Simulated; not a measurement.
Calculated with an electronic-structure code: ScAs, settings compared

Run with:

```bash
dft run input.yaml --threads 1 --pin off --max-ram 2560MiB --backend cpu --events-out ev --progress --plain --runs-dir out
```

Input:

```yaml
crystal:
  lattice:
    - [0.0, 2.731028, 2.731028]
    - [2.731028, 0.0, 2.731028]
    - [2.731028, 2.731028, 0.0]
  atoms:
    - { symbol: As, position: [0.5, 0.5, 0.5] }
    - { symbol: Sc, position: [0.0, 0.0, 0.0] }
  symmetry: { tolerance: 0.0003 }
kpoints:
  mp_grid: { grid: [6, 6, 6], shift: [0, 0, 0] }
magnetization:
  spin_polarized: false
scf:
  occupations: { method: fermi_dirac }
hamiltonian:
  pseudopotentials: { kind: paw }
  xc: pbe
basis:
  ecutwfc: 420
output:
  forces: true
  stress: true
  eigenvalues: true
```

Origin of the cell: a database entry, scaled a little.

The smearing width isn't typed, so it takes its default of 0.1 eV.

Output of this run (shortened):

```
Pseudopotentials: kind: paw
Pseudopotential: As, paw, valence charge 15, recommended cutoff 420 eV (normal), As.paw
Pseudopotential: Sc, paw, valence charge 11, recommended cutoff 420 eV (normal), Sc.paw
Functional definition: PBE
  exchange = pbe_x(kappa = kappa, mu = beta*pi^2/3)
  correlation = pbe_c(beta = beta)
Crystal: 2 atoms, lattice volume = 40.739 Å³
Basis set: ecut = 420 eV, 821 PW (Γ), exchange–correlation on 54×54×54 points (8 copies of the dense FFT grid, shifted against one another)
Bands: 17, of which v1, the nominal top of the filled ones, is band 13 counted from 1 (12 counted from 0)
Symmetry: 48 space group operations
Space group: Fm-3m (ITA 225), of the structure as read, at distance tolerance 1.0e-3 Å
k-points: 16 of 216
[… 4 lines left out …]
Initial density: superposition of atomic densities (neutral atoms: chi_scale 0, normalization atom), corrected by the library's trained network
Functional: x = pbe(κ = 0.804, μ = 0.219515), c = pbe(β = 0.066725)
SCF iter   1: F=—  HF=-6994.708485 eV  Δρ=6.54e-4  dr2=1.33e-4
SCF iter   2: F=—  HF=-6994.708166 eV  Δρ=3.20e-4  dr2=1.73e-5
SCF iter   3: F=—  HF=-6994.708190 eV  Δρ=8.73e-5  dr2=1.67e-6
SCF iter   4: F=-6994.708192 eV  HF=-6994.708191 eV  Δρ=1.61e-5  dr2=3.42e-8
SCF iter   5: F=-6994.708192 eV  HF=-6994.708192 eV  Δρ=2.25e-6  dr2=9.71e-10
SCF iter   6: F=-6994.708192 eV  HF=-6994.708192 eV  Δρ=2.32e-7  dr2=1.01e-11
SCF 1 converged in 6 iterations: F = -6994.708192 eV  dr2 = 1.01e-11
SCF converged after 6 iterations
Free energy (F): -6994.708192 eV
Harris-Foulkes:  -6994.708192 eV  (|F-HF|=9.09e-13)
Internal energy: -6994.695579 eV  (E = F + TS)
E sigma→0 (E₀):  -6994.701885 eV
Entropy (-TS):   -0.012612 eV (-6.306 meV/atom)
Fermi energy:    10.921779 eV
--- Per-component energies (eV) ---
  E_band       = -360.636773
  E_kinetic    = 366.824894
  E_local      = -2418.985137  (includes V_loc(G=0)·N_el)
  E_nonlocal   = -589.224863
  E_hartree    = 1187.765843
  E_xc         = -185.628350
  E_vxc        = -211.238769  (∫ρ·V_xc dr)
  E_paw        = -2790.357332  (= ΣΔE_a)
  E_vpaw       = 116.455466  (= ΣTr[D̂ρ^β])
  E_aug_tail   = 0.000018  (compensation charges beyond the density's cutoff)
  E_ewald      = -2565.090652
  E_smearing   = -0.012612  (= −TS)
  Σ components = -6994.708192   (vs F -6994.708192, Δ=0.00e0)
--- Forces (eV/Å), atoms counted from 1 ---
  atom   1  As     0.000000    -0.000000    -0.000000
  atom   2  Sc    -0.000000     0.000000    -0.000000
  max |Σ_I F_I| component: 0.0 eV/Å
--- Stress (GPa, compression-positive) ---
        1.056623      -0.000000       0.000000
       -0.000000       1.056623       0.000000
        0.000000       0.000000       1.056623
  P = ⅓ Tr σ = 1.0566 GPa (10.566 kbar)
```

The same input was run again with these changes:

1. `accuracy` default → high; `kpoints.mp_grid.grid` [6, 6, 6] → [3, 3, 3]
2. `kpoints.mp_grid.grid` [6, 6, 6] → [5, 5, 5]; `scf.eigensolver.kind` default → davidson; `scf.initial_density.chi_scale` default → 0.1
3. `scf.mixing.algorithm` default → broyden; `scf.mixing.beta` default → 0.9; `scf.mixing.ndim` default → 8
4. `kpoints.mp_grid.grid` [6, 6, 6] → [6, 5, 7]; `scf.max_iter` default → 60

```csv
run,end,SCF iterations,P (GPa),max force component (eV/Å),gap on mesh (eV),moment (μB),ΔE(σ→0) (meV/atom)
base,converged,6,1.06,0.000,none,–,0
1,converged,7,1.65,0.000,none,–,98.71
2,converged,7,1.09,0.000,none,–,3.73
3,converged,6,1.06,0.000,none,–,0.00
4,converged,6,1.09,0.000,none,–,-1.64
```

Energies are compared only where functional, datasets, charge and starting cell are the same.

Not properties of the system: run 1 (too coarse or loose: `kpoints.mp_grid.grid` = [3, 3, 3]), run 2 (too coarse or loose: `kpoints.mp_grid.grid` = [5, 5, 5]).

Caveats of the base run: the k mesh is coarse if the cell is a metal.

Run 4: the k mesh keeps only part of the crystal's symmetry.

Time of the base run: 2.6 s of wall time on 1 CPU thread(s) of a shared host, from the program's own first density.
